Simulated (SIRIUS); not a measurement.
# SnS under changes of volume

One of the cells (24.863 Å³/atom); the others are scaled copies at fixed shape and fractional positions:

```xyz
4
Lattice="2.0740 -5.7400 0.0000 2.0740 5.7400 0.0000 0.0000 0.0000 4.1770" Properties=species:S:1:pos:R:3 pbc="T T T"
Sn    2.0740    4.3624    3.1327
Sn    2.0740   -4.3624    1.0442
S     2.0740    1.7335    3.1327
S     2.0740   -1.7335    1.0442
```

Measurements of this composition are mostly on another form, of space group No. 62.

```yaml
Program: SIRIUS 7.12.0
Functional: PBEsol
Potentials_or_basis: PseudoDojo 0.4.1 PBEsol standard (scalar relativistic)
Cutoff: 983 eV
Density_cutoff: 3932 eV
k_mesh: 7 × 7 × 7
Occupations: fermi-dirac, width 0.05 eV
Spin: no spin polarisation
```

```tsv
volume (Å³/atom)	energy over the lowest point (meV/atom)	pressure (GPa)	gap on the mesh (eV)	largest force (eV/Å)
23.371	0.00	-0.8	0.55	0.183
23.869	4.57	-2.1	0.63	0.240
24.366	12.77	-3.2	0.71	0.354
24.863	24.20	-4.2	0.78	0.460
25.360	38.53	-5.1	0.85	0.559
25.858	55.43	-5.8	0.90	0.652
26.355	?	?	?	?
```

Problem. What does the run at 26.355 Å³/atom give?

Solution. Energy over the lowest point 74.62 meV/atom; pressure -6.5 GPa; gap on the mesh 0.94 eV; largest force 0.739 eV/Å.

Worked out: A Birch-Murnaghan fit of order 3 (a polynomial in V^(-2/3)) to the other rows has its minimum at 23.07 Å³/atom, just outside them, with B0 = V·E''(V) = 66 GPa and B' = 4.5 at fixed shape and positions, which overstates the stiffness. It gives 74.58 meV/atom at 26.355 Å³/atom, against the run's 74.62, and -dE/dV = -6.5 GPa, against -6.5. A parabola through the other rows of the gap, of slope 2.61 eV per unit of ln V there, extrapolates to 0.95 eV, against the run's 0.94.

Energies are extrapolated to zero smearing.

Caveats: spin-orbit coupling is left out, which moves the levels of the heavy elements; an odd mesh through Γ misses points on the zone boundary, where band edges often lie; the cell was measured hot, at 905 K.

Run times: 7 timed runs behind this (PBEsol single point; inputs of 4 atoms) needed 98 s to 2.8 min of wall time each (median 2.1 min), on 4 threads of Intel Xeon Platinum 8375C (Ice Lake). The hosts were shared with other jobs, which can slow a run.
